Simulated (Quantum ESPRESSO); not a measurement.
Runs of Quantum ESPRESSO 7.5 on TlBr. Symmetry: Pm-3m, No. 221, cubic system. The conventional cell has a = 3.980 Å, b = 3.980 Å, c = 3.980 Å, α = 90.00°, β = 90.00°, γ = 90.00°. Tl (site symmetry m-3m) is surrounded by 8 Br at 3.45 Å. Br (site symmetry m-3m) has 8 Tl at 3.45 Å as nearest neighbours. 

```csv
level,k mesh,SCF threshold,symmetry,rVV10 parameter b,pressure (GPa)
BLYP,7 × 7 × 7,4e-10 Ry,-,-,3.5
PBEsol,7 × 7 × 7,4e-10 Ry,-,-,-1.1
rSCAN,5 × 5 × 5,1e-08 Ry,off,-,(b)
r2SCAN,5 × 5 × 5,1e-08 Ry,off,-,-0.2
rPW86PBE+rVV10,7 × 7 × 7,4e-10 Ry,-,6.3,(a)
```

Alike in all rows: task band structure; potentials or basis SG15 PBE 1.2; no spin polarisation; cell as given; cutoff (eV) 844; smearing fermi-dirac 0.05 eV.

Q: Estimate the missing entries.

A: (a) 0.4; (b) -0.3.

Caveats: the potentials were made for another functional, which shifts forces and pressure.

Timing: 5 timed runs behind this (inputs of 2 atoms) needed 87 s to 8.3 min of wall time each (median 96 s), on one thread of Intel Xeon Platinum 8259CL (Skylake/Cascade Lake). The hosts were shared with other jobs, which can slow a run.
